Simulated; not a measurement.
## How far is PAW off for NbGa$_{3}$?

```yaml
crystal:
  lattice:
    - [-1.89650, 1.89650, 4.35245]
    - [1.89650, -1.89650, 4.35245]
    - [1.89650, 1.89650, -4.35245]
  atoms:
    - { symbol: Nb, position: [0.00000, 0.00000, 0.00000] }
    - { symbol: Ga, position: [0.50000, 0.50000, 0.00000] }
    - { symbol: Ga, position: [0.75000, 0.25000, 0.50000] }
    - { symbol: Ga, position: [0.25000, 0.75000, 0.50000] }
```

Atom numbers follow the list: Nb1, Ga2, Ga3, Ga4.

The conventional cell has a = 3.793 Å, b = 3.793 Å, c = 8.705 Å, α = 90.00°, β = 90.00°, γ = 90.00°. Nb (atom 1) is surrounded by 12 Ga at 2.68 to 2.89 Å. Ga (atom 2) has 4 Nb at 2.68 Å and 8 Ga at 2.89 Å as nearest neighbours. Ga (atom 3) has 8 Ga at 2.68 to 2.89 Å and 4 Nb at 2.89 Å as nearest neighbours.

Structure: COD 8107412, as refined from experiment and not relaxed.

Methods: DFT, PBE, PAW with the program's default frozen-core files, scalar-relativistic; DFT, PBE, all-electron LAPW, scalar-relativistic.

For PAW: a Γ-centred 10×10×12 k mesh, Fermi–Dirac smearing of 0.05 eV, cutoff 420 eV, no spin polarisation; this mesh doesn't keep the crystal's whole symmetry, which leaves small spurious terms. LAPW targets a basis error of 1 meV/atom. The runs share mesh, smearing and spin set-up. Plane-wave (PAW) pressures include the program's estimate of the Pulay term.

Stress and pressure are positive in compression.

Levels count from the Fermi level.

PAW results:

```tsv
quantity	PAW
pressure (GPa)	3.60
stress xx (GPa)	3.51
stress zz (GPa)	3.78
highest filled level at Γ (eV)	-0.249
lowest empty level at Γ (eV)	0.357
highest filled level at S (eV)	-0.313
lowest empty level at S (eV)	0.752
highest filled level at P (eV)	-2.164
lowest empty level at P (eV)	0.820
```

Task: What does all-electron LAPW give for the same quantities?

Result: 
```json
{"quantity": "pressure (GPa)", "LAPW": "3.64"}
{"quantity": "stress xx (GPa)", "LAPW": "3.55"}
{"quantity": "stress zz (GPa)", "LAPW": "3.81"}
{"quantity": "highest filled level at Γ (eV)", "LAPW": "-0.246"}
{"quantity": "lowest empty level at Γ (eV)", "LAPW": "0.357"}
{"quantity": "highest filled level at S (eV)", "LAPW": "-0.313"}
{"quantity": "lowest empty level at S (eV)", "LAPW": "0.753"}
{"quantity": "highest filled level at P (eV)", "LAPW": "-2.164"}
{"quantity": "lowest empty level at P (eV)", "LAPW": "0.820"}
```

Time and hardware: of two timed runs behind this (inputs of 4 atoms), the shorter took 76 s of wall time and the longer 6.6 min, on one thread (processor not recorded). The program was a development build.
